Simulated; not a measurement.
Runs of the program on CsPbCl3. It takes space group Pm-3m (No. 221, cubic). Conventional cell: a = 5.605 Å, b = 5.605 Å, c = 5.605 Å, α = 90.00°, β = 90.00°, γ = 90.00°. Pb (site symmetry m-3m) has 6 Cl at 2.80 Å as nearest neighbours. Cs (site symmetry m-3m) has 12 Cl at 3.96 Å as nearest neighbours. Cl (site symmetry 4/mmm) is surrounded by 2 Pb at 2.80 Å.

| task | level | potentials or basis | cell | cutoff (eV) | gap on the mesh (eV) | pressure (GPa) | relaxed volume (Å³/atom) |
| --- | --- | --- | --- | --- | --- | --- | --- |
| relaxation of cell and atoms | r2SCAN+D3(BJ) | built-in PAW | relaxed | 500 | (b) | 0.0 | 35.90 |
| relaxation of cell and atoms | exchange-only PBE | built-in PAW | relaxed | 420 | 3.28 | 0.0 | (c) |
| relaxation of cell and atoms | LDA | built-in PAW | relaxed | 420 | 2.69 | 0.0 | (a) |
| relaxation of cell and atoms | RPBE | built-in PAW | relaxed | 420 | 3.29 | 0.0 | 40.15 |

Alike in all rows: no spin polarisation; k mesh 5 × 5 × 5; smearing fermi-dirac 0.05 eV.

Question: Estimate the missing entries.

Answer: (a) 33.54; (b) 3.35; (c) 44.51.

Caveats: odd divisions of the mesh miss points on the zone boundary, where band edges often lie, so the gap on the mesh can be too wide; the plane-wave basis is chosen anew once the cell has moved, so the energies of steps on either side of that aren't comparable; spin-orbit coupling is left out, which as a rule narrows the gap of such compounds by several tenths of an eV; the PAW data sets come from PBE, with cores solved anew for the run's functional, which leaves a small shift of forces and pressure; the dispersion damping was fitted for another functional or another form of the correction (some runs); the volume moved by over 15 % (some runs); the volume moved by +26 % from the deposited cell, more than functionals usually miss (some runs).

A k mesh can miss the band edges, and the runs leave out spin-orbit coupling on Cs, Pb.

Time and hardware: 4 timed runs behind this (inputs of 5 atoms) took 7.3 to 16 s of wall time each, on 2 threads of Intel Xeon Platinum 8259CL (Skylake/Cascade Lake). Among them: LDA cell relaxation, 7.3 s; RPBE cell relaxation, 9.3 s; r2SCAN+D3(BJ) cell relaxation, 16 s. Launch command: `dft run input.yaml --threads 2 --pin off --max-ram 5120MiB --backend cpu --events-out ev --progress --plain --runs-dir out`. This isn't a like-for-like benchmark. The hosts were shared with other jobs. The program was a development build.
